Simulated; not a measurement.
# LaHO2: the band gap up the ladder of functionals

One table from this session's results is given with a row withheld; the runs are named, their logs left out.

Program: an electronic-structure code. PAW datasets, plane waves. Calculated at 0 K for a non-magnetic cell.

## The cell

The cell was relaxed beforehand with r2SCAN.

The symmetry is P2_1/m (No. 11, monoclinic); conventional cell a = 4.448 Å, b = 3.943 Å, c = 6.425 Å, β = 107.3°, 13.44 Å³ an atom. Around La lie 7 O at 2.40–2.63 Å; around H lie 1 O at 0.96 Å; around O lie 4 La at 2.40–2.43 Å; around O lie 1 H at 0.96 Å.

As a file:

Space group P2_1/m (No. 11). a = 4.448 Å, b = 3.943 Å, c = 6.425 Å, α = 90.00°, β = 107.32°, γ = 90.00°
| atom | site | symmetry | x | y | z |
| --- | --- | --- | --- | --- | --- |
| La | 2e | m | 0.3302 | 0.7500 | 0.6928 |
| H | 2e | m | 0.0218 | 0.2500 | 0.9307 |
| O | 2e | m | 0.2403 | 0.2500 | 0.4623 |
| O | 2e | m | 0.2419 | 0.2500 | 0.9401 |

The first run:

The input, input.yaml:

```yaml
crystal:
  lattice:
    - [4.4475372494, 0.0, 0.0065611264]
    - [0.0, 3.9425024668, 0.0]
    - [-1.9215762032, 0.0, 6.1305772591]
  atoms:
    - { symbol: La, position: [0.3301585759, 0.75, 0.6928488641] }
    - { symbol: La, position: [0.6698414241, 0.25, 0.3071511359] }
    - { symbol: H, position: [0.0217504468, 0.25, 0.9306807618] }
    - { symbol: H, position: [0.9782495532, 0.75, 0.0693192382] }
    - { symbol: O, position: [0.2403329828, 0.25, 0.4622975119] }
    - { symbol: O, position: [0.7596670172, 0.75, 0.5377024881] }
    - { symbol: O, position: [0.2419217265, 0.25, 0.9400752207] }
    - { symbol: O, position: [0.7580782735, 0.75, 0.0599247793] }
kpoints:
  mp_grid: { grid: [6, 6, 4] }
  band_path:
    path:
      - [0.0, 0.0, 0.0]
      - [0.0, 0.5, 0.0]
      - [9.862614737309e-21, 0.5, 0.5]
      - [9.862614737309e-21, 0.0, 0.5]
      - [0.0, 0.0, 0.0]
      - [-0.5, 0.0, 0.5]
      - [-0.5, 0.5, 0.5]
      - [0.0, 0.5, 0.0]
      - [-0.5, 0.5, -2.372687278923e-17]
      - [-0.5, 0.0, -2.372687278923e-17]
      - [0.0, 0.0, 0.0]
    npoints: 10
hamiltonian:
  xc: pbe
scf:
  occupations: { method: fermi_dirac, width: 0.02 }
  n_extra_bands: 6
output:
  forces: true
  stress: true
  eigenvalues: true
```

On the command line:

```console
> dft run input.yaml --threads 4 --pin off --max-ram 5529MiB --backend cpu --events-out ev --progress --plain --runs-dir out
```

Among the steps run: Band structure with PBE; r2SCAN at the same geometry; HSE06; PBE+SOC; Single point with PBE0.

One table of the session follows, with a row left open; its other results are not shown here.

| level | gap (eV) |
| --- | --- |
| PBE | 3.94 |
| r2SCAN | 4.40 |
| HSE06 | ? |
| PBE+SOC | 3.94 |
| PBE0 | 6.16 |

Estimate the missing values for HSE06.

**Answer.** gap (eV): 5.43. In the column «gap (eV)» it lies between r2SCAN (4.40) and PBE0 (6.16).

Meshes: PBE 6×6×4, r2SCAN 6×6×4, HSE06 4×4×2, PBE+SOC 6×6×4, PBE0 4×4×2

PBE+SOC gives the least gap, 3.94 eV, and PBE0 the largest, 6.16 eV. Against HSE06, PBE is short by 1.49 eV, at 73 % of it, and r2SCAN 81 %. PBE0 lies 0.73 eV above HSE06, which differs from it by screening the long-range exchange.

Limits of these values: Warnings in the runs' records: stress exchange threshold loose, stress scf threshold loose.

Run times: 5 timed runs behind this (inputs of 8 atoms) needed 9.7 s to 2 min of wall time each (median 58 s), on 4 threads of Arm Neoverse N1. Of these: PBE band structure, 9.7 s; r2SCAN single point, 19 s; HSE06 single point, 1.9 min; PBE0 single point, 2 min. The times give a sense of scale, and aren't a controlled comparison. The hosts were shared, and the program was a development build.
